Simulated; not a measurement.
## InAg3

Method: r²SCAN, scalar-relativistic; no spin polarisation; PAW, 500 eV, 8×8×8 k-mesh, Gaussian smearing of 0.05 eV. The datasets are the program's generated set soft_2.

```
CELL_PARAMETERS angstrom
4.18421 0.00000 0.00000
0.00000 4.18421 0.00000
0.00000 0.00000 4.18421
ATOMIC_POSITIONS crystal
In 0.00000 0.00000 0.00000
Ag 0.00000 0.50000 0.50000
Ag 0.50000 0.00000 0.50000
Ag 0.50000 0.50000 0.00000
```

The chain of runs began from a cell as deposited in COD, expanded in volume.

The run above is the reference. The same cell was run again with other input settings; several of them aren't fit for production, so the rows show the settings' effect and aren't properties of the material.

```tsv
keys changed	outcome	ΔE (meV/atom)	P (GPa)	gap on the mesh (eV)	cell moment (μB)	largest force component (eV/Å)	SCF iterations	rough core-seconds	new warnings
none (reference)	converged	0.0	0.0	metal	–	0.000	–	–	–
hamiltonian.xc: "r2scan" → "revpbe"	converged	–	5.6	metal	–	0.000	7	5	–
scf.algorithm: "direct_min"; basis.ecutwfc: 500 → "450 eV"	converged	2.2	0.0	metal	–	0.000	6	26	cutoff below recommended
crystal.symmetry: {"detect": false}; basis.ecutwfc: 500 → "550 eV"; hamiltonian.xc: "r2scan" → "lda"	converged	–	-7.1	metal	–	0.000	7	80	–
accuracy: "low"; kpoints.mp_grid.grid: [8, 8, 8] → [12, 12, 12]	converged	-1.7	0.1	metal	–	0.000	8	13	–
hamiltonian.hubbard: {"sites": [{"species": "Ag", "l": "d", "u_eff": 3.0}], "double_counting": "amf"}; scf.mixing.algorithm: "broyden"; scf.mixing.beta: 0.9; scf.mixing.ndim: 2	converged	–	0.0	metal	–	0.000	9	14	filled band counts differ across k points
scf.mixing.algorithm: "msr1"; scf.mixing.beta: 0.7; scf.mixing.ndim: 4; scf.mixing.preconditioner: "none"	converged	0.0	0.0	metal	–	0.000	7	6	–
scf.algorithm: "direct_min"; scf.mixing.algorithm: "msr1"; scf.mixing.beta: 0.7; scf.mixing.ndim: 16	converged	0.0	0.0	metal	–	0.000	6	30	–
```

ΔE is the energy with the smearing extrapolated to zero. It is left out where the change alters the Hamiltonian or the spin treatment. The varied runs start from atomic densities (corrected by the program's trained start where that serves), with the default search for lower states unless a row changes it.

Problem. What happens with these changes: scf.occupations.width: 0.05 → null; scf.occupations.method: "gaussian" → "tetrahedron_uncorrected"; basis.ecutwfc: 500 → "600 eV"?

Solution. outcome converged, ΔE (meV/atom) 47.9, P (GPa) 0.4, gap on the mesh (eV) metal, largest force component (eV/Å) 0.000, SCF iterations 8, rough core-seconds 9, new warnings band table not solved further.

1 further run (cut off, refused for memory, with changed atoms or starts, or in doubt) is left out.

Hardware used for the timed runs behind this: 4 threads of Intel Xeon 6975P-C (Granite Rapids). The hosts were shared, and the program was a development build.
